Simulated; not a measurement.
# P2Ru: Si on a Ru site, part 2 of 3

What does a Si on a Ru site cost in P2Ru, and how do its neighbours move? It is set in a cell of 48 host atoms, in the charges +1, 0, -1.

DFT PBE, scalar-relativistic, plane waves, PAW. Earlier steps stand in the parts before.

## (5) More of the same log: Si on a Ru site (a), charge +0, atoms relaxed at the host's cell

Output, continued:

```text
  k-point 2: bands = ["-59.0663", "-59.0548", "-59.0546", "-59.0431", "-58.9894", "-58.9747", "-58.9696", "-58.9637", "-58.9624", "-58.9543", "-58.9514", "-58.9486", "-58.9017", "-58.8491", "-58.8467", "-29.3699", "-29.2771", "-29.2627", "-29.2447", "-29.2386", "-29.2059", "-29.2056", "-29.2002", "-29.1776", "-29.1466", "-29.1438", "-29.1375", "-29.1327", "-29.1318", "-29.1199", "-29.1193", "-29.1182", "-29.1145", "-29.1009", "-29.0959", "-29.0888", "-29.0742", "-29.0648", "-29.0106", "-28.9998", "-28.9862", "-28.9752", "-28.9691", "-28.9628", "-28.8892", "-28.8829", "-28.8756", "-28.8756", "-28.8621", "-28.8499", "-28.8222", "-28.8093", "-28.8049", "-28.8009", "-28.7983", "-28.7964", "-28.7951", "-28.7852", "-28.7822", "-28.7754", "-0.4645", "0.1984", "0.6695", "0.7468", "0.8173", "0.8764", "0.9262", "1.1193", "1.5123", "1.6207", "1.6345", "1.7002", "2.3700", "2.4075", "2.4267", "2.5223", "2.6173", "3.0757", "3.3146", "3.7298", "3.7357", "3.8613", "3.8647", "3.9158", "4.1320", "4.1368", "4.1798", "4.3459", "4.7020", "4.9492", "5.0077", "5.2658", "6.3098", "6.9257", "7.0290", "7.1076", "7.2229", "7.3231", "7.4679", "7.6527", "7.7111", "7.7643", "7.8293", "7.8845", "8.0183", "8.0243", "8.0816", "8.2369", "8.3316", "8.3876", "8.3997", "8.5621", "8.5859", "8.5918", "8.6533", "8.7165", "8.7383", "8.7590", "8.9580", "8.9917", "9.0329", "9.0394", "9.0851", "9.1129", "9.1797", "9.3418", "9.4158", "9.4277", "9.4292", "9.6295", "9.7013", "9.7219", "9.7481", "9.8005", "9.8315", "9.9680", "9.9712", "10.0376", "10.1545", "10.2723", "10.2785", "10.3382", "10.3445", "10.4323", "10.4675", "10.5362", "10.5829", "10.6773", "10.7313", "10.7555", "10.8371", "10.8808", "10.8826", "11.0583", "11.0628", "11.1490", "11.1573", "11.1826", "11.1936", "11.2292", "11.2393", "11.2524", "11.2941", "11.3362", "11.3570", "11.4522", "11.4543", "11.5143", "11.5340", "11.5944", "11.6432", "11.6782", "11.6916", "11.7780", "11.8392", "11.8438", "11.8714", "11.9757", "12.0094", "12.0432", "12.1040", "12.1076", "12.2607", "12.2651", "12.3158", "12.3177", "12.3356", "12.3742", "12.5000", "12.5301", "12.6197", "12.6374", "12.6562", "12.6656", "12.7131", "12.7466", "12.8178", "12.9141", "12.9158", "12.9959", "13.4223", "13.5901", "14.1349", "14.2714", "14.4368", "14.5649", "14.6220", "14.6740", "14.7878", "14.8240", "14.8790", "14.9916", "15.0246", "15.2486", "15.4644", "15.8332", "15.9441", "15.9548", "16.0689", "16.0746", "16.1288", "16.1828", "16.2494", "16.2612", "16.3072", "16.3329", "16.3604", "16.4793", "16.5001", "16.5510", "16.5517", "16.6997", "16.8035", "16.8566", "16.8878", "16.8914", "17.0006", "17.1479", "17.1830", "17.3126", "17.3982", "17.6560", "17.7321", "17.7516", "17.8800", "17.9099", "17.9424", "18.0034", "18.0064", "18.0951"]
  k-point 9: bands = ["-59.0663", "-59.0548", "-59.0546", "-59.0431", "-58.9894", "-58.9747", "-58.9696", "-58.9637", "-58.9624", "-58.9543", "-58.9514", "-58.9486", "-58.9017", "-58.8491", "-58.8467", "-29.3699", "-29.2771", "-29.2627", "-29.2447", "-29.2386", "-29.2059", "-29.2056", "-29.2002", "-29.1776", "-29.1466", "-29.1438", "-29.1374", "-29.1327", "-29.1318", "-29.1200", "-29.1193", "-29.1183", "-29.1145", "-29.1009", "-29.0958", "-29.0888", "-29.0742", "-29.0648", "-29.0106", "-28.9998", "-28.9862", "-28.9752", "-28.9691", "-28.9628", "-28.8891", "-28.8829", "-28.8756", "-28.8756", "-28.8621", "-28.8499", "-28.8222", "-28.8093", "-28.8050", "-28.8010", "-28.7983", "-28.7964", "-28.7951", "-28.7851", "-28.7822", "-28.7753", "-0.3160", "0.2300", "0.4461", "0.5595", "0.5826", "0.6852", "1.2528", "1.4191", "1.4280", "1.4690", "1.8663", "1.9091", "2.1839", "2.3288", "2.6145", "2.6803", "2.7736", "2.9994", "3.3711", "3.5887", "3.6366", "3.6405", "3.7151", "4.0149", "4.0720", "4.1284", "4.3785", "4.4016", "4.4768", "4.7027", "5.4606", "5.4688", "6.0474", "6.7310", "6.8758", "7.0317", "7.0543", "7.3932", "7.5435", "7.5561", "7.6891", "7.6896", "7.9400", "8.0573", "8.0799", "8.1301", "8.1843", "8.2038", "8.4468", "8.5080", "8.5492", "8.5849", "8.5983", "8.6455", "8.6672", "8.7181", "8.7618", "8.7852", "8.8304", "8.8923", "8.9159", "9.0108", "9.1156", "9.1934", "9.3406", "9.3657", "9.3855", "9.4535", "9.5065", "9.5913", "9.6932", "9.7366", "9.8063", "9.8331", "9.9559", "9.9661", "10.0038", "10.0511", "10.0562", "10.0938", "10.1125", "10.1852", "10.2863", "10.3445", "10.4524", "10.5070", "10.5365", "10.5827", "10.5889", "10.6628", "10.7089", "10.7958", "10.8349", "10.9787", "11.0393", "11.1097", "11.1669", "11.2135", "11.2518", "11.2913", "11.3334", "11.3724", "11.3755", "11.4404", "11.5811", "11.5998", "11.6054", "11.6166", "11.6628", "11.7092", "11.7584", "11.8107", "11.8332", "11.8653", "11.8887", "11.9130", "11.9629", "11.9796", "12.0341", "12.0568", "12.0696", "12.1336", "12.2019", "12.2257", "12.2924", "12.2985", "12.3957", "12.4124", "12.4605", "12.5694", "12.5737", "12.6105", "12.6285", "12.6695", "12.7001", "12.7016", "12.7512", "12.7664", "12.7944", "12.8583", "13.2147", "13.7220", "13.8382", "13.9403", "14.1540", "14.3528", "14.5056", "14.5435", "14.5782", "14.7045", "14.7622", "15.0992", "15.1694", "15.3145", "15.3300", "15.6112", "15.6223", "15.9330", "16.1744", "16.2215", "16.2729", "16.2759", "16.3346", "16.3390", "16.3777", "16.4031", "16.4194", "16.4691", "16.4708", "16.6074", "16.7207", "16.8225", "16.8403", "16.9229", "16.9367", "16.9713", "16.9929", "17.0134", "17.0614", "17.1082", "17.3965", "17.6101", "17.6440", "17.7285", "17.8045", "17.9544", "18.0228", "18.0684", "18.0808", "18.2853"]
--- Relaxed structure (4 steps of the walk, 4 accepted, 0 SCFs on fresh bases) ---
  F+E_penalty+E_count = -113025.16497362 eV   max|allowed force component| = 1.479e-2 eV/Å
  atoms:
    - { symbol: P, position: [0.2944161732616537, 0.6125386146272342, 0.5681224413655805] }
    - { symbol: P, position: [0.5461998760912906, 0.6049594682990578, 0.8123691489823828] }
    - { symbol: P, position: [0.7935169722623521, 0.6045465926382995, 0.0610296203759476] }
    - { symbol: P, position: [0.04259031931667506, 0.6049594682990577, 0.3087595922077673] }
    - { symbol: P, position: [0.29272657481509046, 0.10260195046375435, 0.05987537564866395] }
    - { symbol: P, position: [0.5444425839660014, 0.10471308145591063, 0.3118625955696127] }
    - { symbol: P, position: [0.793642675154683, 0.10513719390618653, 0.5614945187515035] }
    - { symbol: P, position: [0.042850485886298084, 0.10471308145591068, 0.8102704974899093] }
    - { symbol: P, position: [0.4555838267383463, 0.38746138537276575, 0.1818775586344195] }
    - { symbol: P, position: [0.707409680683325, 0.3950405317009422, 0.4412404077922327] }
    - { symbol: P, position: [0.9564830277376482, 0.39545340736170054, 0.6889703796240525] }
    - { symbol: P, position: [0.20380012390870952, 0.39504053170094233, 0.9376308510176175] }
    - { symbol: P, position: [0.45727342518490965, 0.8973980495362457, 0.690124624351336] }
    - { symbol: P, position: [0.7071495141137021, 0.8952869185440895, 0.9397295025100909] }
    - { symbol: P, position: [0.956357324845317, 0.8948628060938134, 0.18850548124849648] }
    - { symbol: P, position: [0.20555741603399852, 0.8952869185440895, 0.4381374044303874] }
    - { symbol: P, position: [0.07882616974467622, 0.26866317592230643, 0.1851079445114473] }
    - { symbol: P, position: [0.3335552314108592, 0.26866317592230643, 0.4398370061776303] }
    - { symbol: P, position: [0.5805858447377179, 0.2667492989883266, 0.68565151692865] }
    - { symbol: P, position: [0.8310977820596771, 0.26674929898832667, 0.9361634542506091] }
    - { symbol: P, position: [0.080815111684307, 0.7683390206611602, 0.6863459368890548] }
    - { symbol: P, position: [0.33199308377210535, 0.7683390206611602, 0.937523908976853] }
    - { symbol: P, position: [0.5807898057748443, 0.7670121172826522, 0.18766532463555308] }
    - { symbol: P, position: [0.8293467926470992, 0.7670121172826523, 0.4362223115078078] }
    - { symbol: P, position: [0.6711738302553237, 0.7313368240776935, 0.5648920554885528] }
    - { symbol: P, position: [0.9189022179403235, 0.7332507010116733, 0.8138365457493915] }
    - { symbol: P, position: [0.1694141552622821, 0.7332507010116733, 0.0643484830713501] }
    - { symbol: P, position: [0.4164447685891409, 0.7313368240776936, 0.3101629938223698] }
    - { symbol: P, position: [0.6691848883156931, 0.23166097933884003, 0.06365406311094526] }
    - { symbol: P, position: [0.9206532073529011, 0.23298788271734794, 0.31377768849219223] }
    - { symbol: P, position: [0.16921019422515568, 0.2329878827173479, 0.562334675364447] }
    - { symbol: P, position: [0.4180069162278948, 0.23166097933884, 0.812476091023147] }
    - { symbol: Si, position: [0.3750000000000001, 0.5, 0.375] }
    - { symbol: Ru, position: [0.6310775560427699, 0.5, 0.6310775560427699] }
    - { symbol: Ru, position: [0.875, 0.5, 0.875] }
    - { symbol: Ru, position: [0.11892244395723009, 0.5, 0.11892244395723009] }
    - { symbol: Ru, position: [0.37499999999999994, -8.326672684688674e-17, 0.875] }
    - { symbol: Ru, position: [0.6251235649707046, 0.0, 0.12512356497070465] }
    - { symbol: Ru, position: [0.875, 8.326672684688674e-17, 0.375] }
    - { symbol: Ru, position: [0.12487643502929546, 0.0, 0.6248764350292955] }
    - { symbol: Ru, position: [0.2517813329842817, 0.500903801705384, 0.7493722219576546] }
    - { symbol: Ru, position: [0.49821866701571843, 0.49909619829461604, 0.0006277780423454342] }
    - { symbol: Ru, position: [0.7484684202522707, 0.49909619829461604, 0.2508775312788977] }
    - { symbol: Ru, position: [0.0015315797477293788, 0.500903801705384, 0.4991224687211024] }
    - { symbol: Ru, position: [0.251423185255807, 0.0007609053598418463, 0.250391869757147] }
    - { symbol: Ru, position: [0.49857681474419313, -0.0007609053598418461, 0.4996081302428531] }
    - { symbol: Ru, position: [0.7496309643973053, -0.0007609053598418461, 0.7506622798959651] }
    - { symbol: Ru, position: [0.0003690356026948671, 0.0007609053598418463, -0.0006622798959650866] }
```

It took 7.3 min on 4 threads of Arm Neoverse N1, shared host; peak memory 4.3 GiB.

Relaxation path:

```csv
step,energy from step 1 (eV/cell),largest force component (eV/Å)
1,0.0000,1.1274
2,-0.1715,0.3077
3,-0.2054,0.0546
4,-0.2071,0.0148
```

Step 1 is the start.

The largest move, 0.08 Å, is shared by several atoms, P9 among them.

For the maps the cell is shifted so that the defect's site lies at its middle.

Density in a lattice plane of the grid's cell (edges 9.75 and 9.75 Å, at 0.499 of the third edge), which holds Si and Ru.

Values in e/Å³, 12 rows by 12 columns:
```
 2.04  0.49  0.40  0.33  3.51  5.62  0.46  0.50  0.41  0.18  0.23  0.90
 0.19  0.44  0.52  0.50  6.68  4.12  0.34  0.41  0.49  2.08  0.96  0.22
 0.13  0.35  0.45  0.30  0.51  0.34  0.12  0.17  1.80  9.91  2.11  0.18
 0.33  3.53  5.57  0.45  0.47  0.33  0.13  0.18  0.68  1.74  0.50  0.41
 0.48  6.74  4.11  0.34  0.35  0.37  0.33  0.30  0.18  0.18  0.43  0.51
 0.29  0.53  0.34  0.12  0.14  0.34  0.08  0.32  0.12  0.13  0.36  0.47
 0.43  0.50  0.39  0.16  0.17  0.31  0.34  0.38  0.34  0.34  4.14  5.62
 0.33  0.43  0.48  1.39  0.51  0.17  0.14  0.37  0.49  0.52  6.68  3.50
 0.13  0.20  2.53  9.80  1.42  0.15  0.12  0.35  0.46  0.30  0.50  0.33
 0.17  0.23  1.36  2.45  0.49  0.39  0.34  4.13  5.57  0.44  0.50  0.40
 1.67  0.66  0.23  0.20  0.45  0.51  0.53  6.74  3.51  0.33  0.42  0.48
10.02  1.70  0.16  0.13  0.35  0.43  0.29  0.48  0.33  0.13  0.18  2.11
```
Columns run along the first of these edges and rows up along the second, over one cell in 12 and 12 even steps from the bottom left corner. Atoms in the plane (fractional): Si at (0.50, 0.50), Ru at (0.75, 0.75), Ru at (1.00, 1.00), Ru at (0.24, 0.24), Ru at (0.37, 0.87), Ru at (0.62, 0.12), Ru at (0.87, 0.37), Ru at (0.12, 0.62).

ELF in the same plane.

Ten even steps from ' ' (0.09) to '@' (0.80):
```
##++::****==--::--++++::::++##%%**--    ....++##
--::%%@@%%##==--%%++##==--##%%##%%**::..::::..==
::**@@%%%%##::++##==##====##%%@@##----==::::::..
..==##%%%%++..::****--::--==****::++####++::..  
  --====::::::..::----::    ::::++##::##++::::  
--::--++++::::++####**--    ....==##%%++::****==
==--%%++##==::##%%####==....::....------%%@@%%##
::++##==%%====##%%@@@@##++==++--::..::**%%##%%##
..::**##==::--==++##@@##::::==--..  ..==##%%%%++
::..::--==::    ..==++::==::++--    ..--====::::
::++##%%**--    ..--==::::##@@##++----::--**++..
::%%%%##%%++::..::==++==**%%@@@@%%##--==%%++##==
==##%%@@%%--::::..::::::::**%%%%%%##::++##++%%--
--++##**::++%%**--....    --##%%##++..::****--::
    ::::****--%%++::..    --==--::::::::::--==::
    ..::**####++::****==--::--**++..::++##%%**--
::..::::::++==--%%@@%%##--==##++##==--##%%%%%%++
----..::::..::##@@##%%##::++**++%%--==##%%@@%%::
%%##==....  ..==##%%%%++..::****--::--==##**::++
..%%++::..    --====::::::..::--==::    ::::**##
```
Columns run along the first of these edges and rows up along the second, over one cell in 24 and 20 even steps from the bottom left corner. Atoms in the plane (fractional): Si at (0.50, 0.50), Ru at (0.75, 0.75), Ru at (1.00, 1.00), Ru at (0.24, 0.24), Ru at (0.37, 0.87), Ru at (0.62, 0.12), Ru at (0.87, 0.37), Ru at (0.12, 0.62).

Both are smooth fields of the valence electrons: close to the nuclei they are not physical.

The highest ELF values outside the cores: 0.95 on the P–Si line, 1.0 Å from P; 0.92 on the P–P line, 1.0 Å from P; 0.91 in the shell around P, 0.7 Å from P.

[end of part 2 of 3]
